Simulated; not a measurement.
# CrAgO₂

Method: r²SCAN, scalar-relativistic; collinear spin; PAW, 500 eV, 14×14×14 k-mesh, Gaussian smearing of 0.05 eV; PAW files: the program's generated set soft_2.

```
CELL_PARAMETERS angstrom
1.49477 0.86300 6.18412
-1.49477 0.86300 6.18412
0.00000 -1.72601 6.18412
ATOMIC_POSITIONS crystal
Cr 0.50000 0.50000 0.50000
Ag 0.00000 0.00000 0.00000
O 0.11322 0.11322 0.11322
O 0.88678 0.88678 0.88678
```

The chain of runs began from a cell as deposited in COD, expanded in volume.

Magnetic state: ferromagnetic, site spin moments Cr 2.44 μB.

The run above is the reference. The same cell was run again with other input settings; several of them aren't fit for production, so the rows show the settings' effect and aren't properties of the material.

| keys changed | outcome | ΔE (meV/atom) | P (GPa) | gap on the mesh (eV) | cell moment (μB) | largest force component (eV/Å) | SCF iterations | rough core-seconds | new warnings |
| --- | --- | --- | --- | --- | --- | --- | --- | --- | --- |
| none (reference) | converged | 0.0 | 0.1 | 1.25 | 3.00 | 0.004 | – | – | – |
| scf.occupations.method: "gaussian" → "cold"; scf.occupations.width: 0.05 → 0.2 | converged | 0.0 | 0.1 | 1.25 | 3.00 | 0.003 | 18 | 130 | – |
| scf.occupations.method: "gaussian" → "methfessel_paxton"; scf.occupations.width: 0.05 → 0.005; basis.ecutwfc: 500 → "18.4 Ry" | converged | 1567.2 | -6.3 | 1.31 | 3.00 | 0.360 | 12 | 50 | cutoff below recommended |
| basis.xc_grid: 1; kpoints.mp_grid.shift: [0.5, 0.5, 0.5] | converged | 0.0 | 0.1 | 1.27 | 3.00 | 0.001 | 16 | 150 | – |
| scf.convergence.dr2_threshold: 1e-05; scf.occupations.width: 0.05 → null; scf.occupations.method: "gaussian" → "tetrahedron" | converged | 0.0 | 0.1 | 1.25 | 3.00 | 0.004 | 14 | 140 | band table not solved further; force scf threshold loose; stress scf threshold loose; tetrahedron derivatives may miss energy slope |
| scf.occupations.method: "gaussian" → "fermi_dirac"; scf.occupations.width: 0.05 → 0.025; scf.convergence.dr2_threshold: 1e-11 | converged | 0.0 | 0.1 | 1.25 | 3.00 | 0.004 | 17 | 120 | – |

ΔE is the energy with the smearing extrapolated to zero. It is left out where the change alters the Hamiltonian or the spin treatment. The varied runs start from atomic densities (corrected by the program's trained start where that serves), with the default search for lower states unless a row changes it, while the reference went on from a saved state, so a magnet may end in another state whatever the setting.

What happens with these changes: scf.lower_state_search: "light"; basis.xc_grid: 2; scf.initial_density.chi_scale: 0.0?

outcome converged, ΔE (meV/atom) 0.0, P (GPa) 0.1, gap on the mesh (eV) 1.25, cell moment (μB) 3.00, largest force component (eV/Å) 0.002, SCF iterations 13, rough core-seconds 100.

3 further runs (cut off, refused for memory, with changed atoms or starts, or in doubt) are left out.

Of the reference: Kohn–Sham gaps of semilocal functionals lie under measured ones, often by a third or more. The run wasn't fully tested for a lower electronic state. Site moments are of spin, integrated over atomic spheres. No antiparallel order was tried.

Hardware for the timed runs behind this: 4 threads of Intel Xeon Platinum 8375C (Ice Lake). The hosts were shared, and the program was a development build.
